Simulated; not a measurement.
The calculation used DFT PBEsol, scalar-relativistic, plane waves, PAW.

Structure of In3GaN4:

```xyz
8
Lattice="3.4467 0.0000 0.0000 -1.7234 2.9850 0.0000 0.0000 0.0000 11.2348" Properties=species:S:1:pos:R:3 pbc="T T T"
In    0.0000    0.0000    8.4187
In    0.0000    1.9900    0.0972
In    0.0000    1.9900    5.5031
Ga    0.0000    0.0000    2.7736
N     0.0000    0.0000    0.8437
N     0.0000    0.0000    6.2670
N     0.0000    1.9900    3.3266
N     0.0000    1.9900    9.1799
```

Plane waves to 420 eV, a k mesh through Γ of 12×12×4 on the computed 8-atom cell and Gaussian smearing (0.10 eV); no spin polarisation.

Levels along Γ–M–K–Γ–A–L–H–A | L–M | H–K, in eV from the Fermi level, sorted by energy at each point. Points in fractions of the primitive reciprocal vectors: Γ (0.000 0.000 0.000), M (0.500 0.000 0.000), K (0.333 0.333 0.000), A (0.000 0.000 0.500), L (0.500 0.000 0.500), H (0.333 0.333 0.500).
```tsv
point	k (1/Å, with 2π)	band 34	band 35	band 36	band 37	band 38	band 39	band 40
Γ	0.000	-0.29	-0.13	-0.07	-0.07	2.22	2.57	2.98
-	0.150	-0.54	-0.30	-0.12	0.64	2.47	2.79	3.24
-	0.301	-0.72	-0.41	-0.24	1.37	2.95	3.24	3.82
-	0.451	-0.97	-0.64	-0.42	2.04	3.27	3.67	4.39
-	0.601	-1.25	-0.99	-0.62	2.65	3.36	3.83	4.68
-	0.752	-1.49	-1.41	-0.80	3.12	3.32	3.75	4.67
-	0.902	-1.70	-1.65	-0.93	3.16	3.39	3.76	4.54
M	1.052	-1.71	-1.69	-0.97	3.12	3.37	3.86	4.46
-	1.139	-1.83	-1.58	-1.05	3.22	3.45	3.96	4.56
-	1.226	-1.79	-1.52	-1.25	3.48	3.68	4.21	4.83
-	1.313	-1.75	-1.53	-1.47	3.83	3.99	4.56	4.87
-	1.400	-1.82	-1.71	-1.42	4.21	4.34	4.80	4.95
-	1.486	-2.08	-1.68	-1.39	4.49	4.69	4.79	5.33
-	1.573	-2.28	-1.66	-1.36	4.54	4.96	4.99	5.66
K	1.660	-2.36	-1.65	-1.35	4.53	5.08	5.11	5.84
-	1.834	-2.15	-1.69	-1.39	4.58	4.66	4.89	5.52
-	2.007	-1.71	-1.71	-1.49	4.12	4.25	4.64	5.41
-	2.181	-1.70	-1.21	-1.15	3.33	3.86	4.40	5.31
-	2.355	-1.34	-0.77	-0.70	2.46	3.54	3.99	4.79
-	2.528	-0.86	-0.47	-0.34	1.61	3.11	3.42	4.04
-	2.702	-0.57	-0.31	-0.14	0.76	2.54	2.85	3.32
Γ	2.875	-0.29	-0.13	-0.07	-0.07	2.22	2.57	2.98
-	2.915	-0.45	-0.08	-0.08	0.03	2.19	2.58	2.99
-	2.955	-0.44	-0.08	-0.08	0.25	2.10	2.59	3.02
-	2.995	-0.41	-0.10	-0.10	0.47	1.98	2.60	3.05
-	3.035	-0.37	-0.11	-0.11	0.68	1.84	2.61	3.08
-	3.075	-0.34	-0.12	-0.12	0.89	1.68	2.62	3.10
-	3.115	-0.32	-0.14	-0.14	1.09	1.50	2.62	3.12
A	3.155	-0.31	-0.14	-0.14	1.24	1.37	2.62	3.12
-	3.305	-0.36	-0.32	-0.19	1.45	1.64	2.89	3.38
-	3.456	-0.58	-0.50	-0.34	1.85	2.16	3.50	3.95
-	3.606	-0.78	-0.70	-0.54	2.23	2.65	4.06	4.49
-	3.756	-0.95	-0.92	-0.77	2.55	3.01	4.29	4.74
-	3.907	-1.16	-1.12	-0.97	2.78	3.18	4.20	4.67
-	4.057	-1.39	-1.26	-1.11	2.93	3.23	4.03	4.49
L	4.207	-1.51	-1.30	-1.16	2.98	3.24	3.96	4.42
-	4.294	-1.53	-1.37	-1.24	3.08	3.33	4.07	4.52
-	4.381	-1.68	-1.48	-1.43	3.33	3.57	4.36	4.79
-	4.468	-1.94	-1.66	-1.51	3.69	3.89	4.79	5.14
-	4.555	-2.22	-1.78	-1.57	4.08	4.25	5.24	5.44
-	4.641	-2.33	-1.90	-1.65	4.47	4.62	5.48	5.54
-	4.728	-2.21	-2.02	-1.75	4.79	4.97	5.39	5.55
H	4.815	-2.15	-2.12	-1.82	4.90	5.23	5.30	5.53
-	4.989	-2.38	-1.83	-1.58	4.71	4.80	4.92	5.49
-	5.162	-1.99	-1.48	-1.26	3.94	4.28	4.80	5.49
-	5.336	-1.41	-1.19	-0.99	3.19	3.64	4.86	5.24
-	5.510	-0.97	-0.87	-0.79	2.55	2.99	4.51	4.77
-	5.683	-0.64	-0.60	-0.46	2.00	2.35	3.73	4.15
-	5.857	-0.38	-0.35	-0.22	1.51	1.71	2.98	3.46
A	6.030	-0.31	-0.14	-0.14	1.24	1.37	2.62	3.12
L	6.030	-1.51	-1.30	-1.16	2.98	3.24	3.96	4.42
-	6.070	-1.50	-1.33	-1.14	2.97	3.28	3.94	4.42
-	6.110	-1.50	-1.39	-1.09	2.95	3.36	3.89	4.41
-	6.150	-1.50	-1.46	-1.05	2.95	3.45	3.83	4.41
-	6.190	-1.54	-1.53	-1.02	2.98	3.52	3.78	4.42
-	6.230	-1.61	-1.58	-0.99	3.03	3.49	3.79	4.43
-	6.270	-1.68	-1.65	-0.98	3.09	3.42	3.84	4.45
M	6.310	-1.71	-1.69	-0.97	3.12	3.37	3.86	4.46
H	6.310	-2.15	-2.12	-1.82	4.90	5.23	5.30	5.53
-	6.350	-2.20	-2.05	-1.77	4.86	5.27	5.29	5.47
-	6.390	-2.31	-1.95	-1.67	4.78	5.25	5.38	5.39
-	6.430	-2.42	-1.85	-1.57	4.70	5.21	5.30	5.50
-	6.470	-2.44	-1.77	-1.48	4.63	5.16	5.22	5.62
-	6.510	-2.40	-1.70	-1.41	4.58	5.12	5.16	5.72
-	6.550	-2.37	-1.66	-1.36	4.54	5.09	5.12	5.81
K	6.590	-2.36	-1.65	-1.35	4.53	5.08	5.11	5.84
```

Cost: 1 run of about 3.7 core-minutes, on Intel Xeon Platinum 8488C (Sapphire Rapids) (shared hosts).